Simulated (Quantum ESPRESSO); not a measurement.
# PbS (Galena) (Fm-3m) in Quantum ESPRESSO: a series of runs, part 2 of 2

Quantum ESPRESSO 7.5.

### 4 Single point, vdW-DF2, 25.04 Å³/atom

File pw.in:

```
&CONTROL
  calculation = 'scf'
  prefix = 'pwscf'
  outdir = './tmp'
  pseudo_dir = './pseudo'
  tprnfor = .true.
  tstress = .true.
  disk_io = 'nowf'
/
&SYSTEM
  ibrav = 0
  nat = 2
  ntyp = 2
  ecutwfc = 56
  nbnd = 16
  input_dft = 'vdw-df2'
  occupations = 'smearing'
  smearing = 'fd'
  degauss = 0.00367493
/
&ELECTRONS
  conv_thr = 4d-10
  electron_maxstep = 120
  mixing_beta = 0.5
/
ATOMIC_SPECIES
Pb   207.2000 Pb.upf
S     32.0600 S.upf
CELL_PARAMETERS angstrom
   0.0000000000    2.9256673838    2.9256673838
   2.9256673838    0.0000000000    2.9256673838
   2.9256673838    2.9256673838    0.0000000000
ATOMIC_POSITIONS crystal
Pb     0.0000000000    0.0000000000    0.0000000000
S      0.5000000000    0.5000000000    0.5000000000
K_POINTS automatic
8 8 8 0 0 0
```

The run is started by

```
$ OMP_NUM_THREADS=1 pw.x -in pw.in > pw.out
```

The run converged. Its results:

```
Free energy            : -2231.0802 eV
Pressure               : 11.0 GPa
Band gap on the k mesh : 0.41 eV, direct
```

Caveat: the potentials were made for another functional, which shifts forces and pressure; spin-orbit coupling is left out, which as a rule narrows the gap of such compounds by several tenths of an eV.

### 5 Single point, vdW-DF2, 25.56 Å³/atom

Changes to pw.in since step 4:

```diff
@@ -29,5 +29,5 @@
 CELL_PARAMETERS angstrom
-   0.0000000000    2.9256673838    2.9256673838
-   2.9256673838    0.0000000000    2.9256673838
-   2.9256673838    2.9256673838    0.0000000000
+   0.0000000000    2.9458450378    2.9458450378
+   2.9458450378    0.0000000000    2.9458450378
+   2.9458450378    2.9458450378    0.0000000000
 ATOMIC_POSITIONS crystal
```

The run is started by

```
$ OMP_NUM_THREADS=1 pw.x -in pw.in > pw.out
```

It converged, with:

```yaml
Free_energy: -2231.1463 eV
Pressure: 9.2 GPa
Band_gap_on_the_k_mesh: 0.47 eV, direct
```

Caveat: the potentials were made for another functional, which shifts forces and pressure; spin-orbit coupling is left out, which as a rule narrows the gap of such compounds by several tenths of an eV.

### 6 Single point, vdW-DF2, 26.09 Å³/atom

Changes to pw.in since step 5:

```diff
@@ -29,5 +29,5 @@
 CELL_PARAMETERS angstrom
-   0.0000000000    2.9458450378    2.9458450378
-   2.9458450378    0.0000000000    2.9458450378
-   2.9458450378    2.9458450378    0.0000000000
+   0.0000000000    2.9657500000    2.9657500000
+   2.9657500000    0.0000000000    2.9657500000
+   2.9657500000    2.9657500000    0.0000000000
 ATOMIC_POSITIONS crystal
```

Potentials or basis: PseudoDojo 0.4.1 SR PBE standard.

The run is started by

```
$ OMP_NUM_THREADS=1 pw.x -in pw.in > pw.out
```

The run converged. Its results:

| Quantity | Value |
| --- | --- |
| Free energy | -2231.2014 eV |
| Pressure | 7.6 GPa |
| Band gap on the k mesh | 0.54 eV, direct |

Caveat: the potentials were made for another functional, which shifts forces and pressure; spin-orbit coupling is left out, which as a rule narrows the gap of such compounds by several tenths of an eV.

### 7 Single point, vdW-DF2, 26.61 Å³/atom

Changes to pw.in since step 6:

```diff
@@ -29,5 +29,5 @@
 CELL_PARAMETERS angstrom
-   0.0000000000    2.9657500000    2.9657500000
-   2.9657500000    0.0000000000    2.9657500000
-   2.9657500000    2.9657500000    0.0000000000
+   0.0000000000    2.9853913009    2.9853913009
+   2.9853913009    0.0000000000    2.9853913009
+   2.9853913009    2.9853913009    0.0000000000
 ATOMIC_POSITIONS crystal
```

The run is started by

```
$ OMP_NUM_THREADS=1 pw.x -in pw.in > pw.out
```

Results (log left out):

```
Free energy            : -2231.2463 eV
Pressure               : 6.1 GPa
Band gap on the k mesh : 0.59 eV, direct
```

Caveat: the potentials were made for another functional, which shifts forces and pressure; spin-orbit coupling is left out, which as a rule narrows the gap of such compounds by several tenths of an eV.

### 8 Single point, vdW-DF2, 27.13 Å³/atom

Changes to pw.in since step 7:

```diff
@@ -29,5 +29,5 @@
 CELL_PARAMETERS angstrom
-   0.0000000000    2.9853913009    2.9853913009
-   2.9853913009    0.0000000000    2.9853913009
-   2.9853913009    2.9853913009    0.0000000000
+   0.0000000000    3.0047775019    3.0047775019
+   3.0047775019    0.0000000000    3.0047775019
+   3.0047775019    3.0047775019    0.0000000000
 ATOMIC_POSITIONS crystal
```

The run is started by

```
$ OMP_NUM_THREADS=1 pw.x -in pw.in > pw.out
```

Results (log left out):

```
Free energy            : -2231.2822 eV
Pressure               : 4.8 GPa
Band gap on the k mesh : 0.64 eV, direct
```

Caveat: the potentials were made for another functional, which shifts forces and pressure; spin-orbit coupling is left out, which as a rule narrows the gap of such compounds by several tenths of an eV.

### 9 Single point, vdW-DF2, 27.65 Å³/atom

Changes to pw.in since step 8:

```diff
@@ -29,5 +29,5 @@
 CELL_PARAMETERS angstrom
-   0.0000000000    3.0047775019    3.0047775019
-   3.0047775019    0.0000000000    3.0047775019
-   3.0047775019    3.0047775019    0.0000000000
+   0.0000000000    3.0239167281    3.0239167281
+   3.0239167281    0.0000000000    3.0239167281
+   3.0239167281    3.0239167281    0.0000000000
 ATOMIC_POSITIONS crystal
```

Potentials or basis: PseudoDojo 0.4.1 SR PBE standard.

The run is started by

```
$ OMP_NUM_THREADS=1 pw.x -in pw.in > pw.out
```

It converged, with:

```
Free energy            : -2231.3097 eV
Pressure               : 3.6 GPa
Band gap on the k mesh : 0.69 eV, direct
```

Caveat: the potentials were made for another functional, which shifts forces and pressure; spin-orbit coupling is left out, which as a rule narrows the gap of such compounds by several tenths of an eV.

### 10 Equation of state, vdW-DF2

Potentials or basis: PseudoDojo 0.4.1 SR PBE standard.

This step only gathers the single runs of the series.

What came out:

- Equilibrium volume: 29.57 Å³/atom (rough: see the caveat)
- Bulk modulus: 47 GPa (rough)

Energy against volume, from the lowest point:
```tsv
volume (Å³/atom)	energy (meV/atom)
24.521	153.93
25.042	114.74
25.564	81.67
26.086	54.14
26.607	31.65
27.129	13.74
27.651	0.00
```

Caveat: the potentials were made for another functional, which shifts forces and pressure; the minimum lies near or beyond the end of the volumes run. The run has no spin-orbit coupling, so splittings on Pb are missing.
